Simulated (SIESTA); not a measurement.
The system is SiO2.

```
CELL_PARAMETERS angstrom
4.23317 0.00000 0.00000
0.00000 4.23317 0.00000
0.00000 0.00000 2.69349
ATOMIC_POSITIONS crystal
Si 0.00000 0.00000 0.00000
Si 0.50000 0.50000 0.50000
O 0.80684 0.19316 0.50000
O 0.30684 0.30684 0.00000
O 0.19316 0.80684 0.50000
O 0.69316 0.69316 0.00000
```

The cell comes from a database or a generator and needn't be the stable form of this composition.

Base run:

- Program: SIESTA 5.4.2
- Functional: optB88-vdW
- Potentials or basis: PseudoDojo 0.4 standard (PBE files)
- Basis: DZP (energy shift 0.003 Ry)
- Grid cutoff: 800 Ry
- Energy shift: 0.003 Ry
- k mesh: 6 × 6 × 10
- Occupations: fermi-dirac, width 0.05 eV
- Spin: no spin polarisation

Its results: band gap on the k mesh 5.12 eV, direct; pressure 2.7 GPa; largest force 0.089 eV/Å.

Q: The run is repeated on the same cell with these changes: functional from optB88-vdW to vdW-DF-cx. What comes out?

A: Band gap on the k mesh 4.98 eV, direct; pressure -1.1 GPa; largest force 0.084 eV/Å.

Caveats: the potentials were made for another functional, which shifts forces and pressure; the basis of atomic orbitals isn't converged, which shifts pressures, moduli and gaps.

A k mesh can miss the band edges.

Wall-clock times with 6 atoms in the input: optB88-vdW single point, 2.1 min; vdW-DF-cx single point, 2.1 min. They ran on one thread of Intel Xeon 6975P-C (Granite Rapids). Each time covers all that its run computed. The hosts were shared with other jobs.
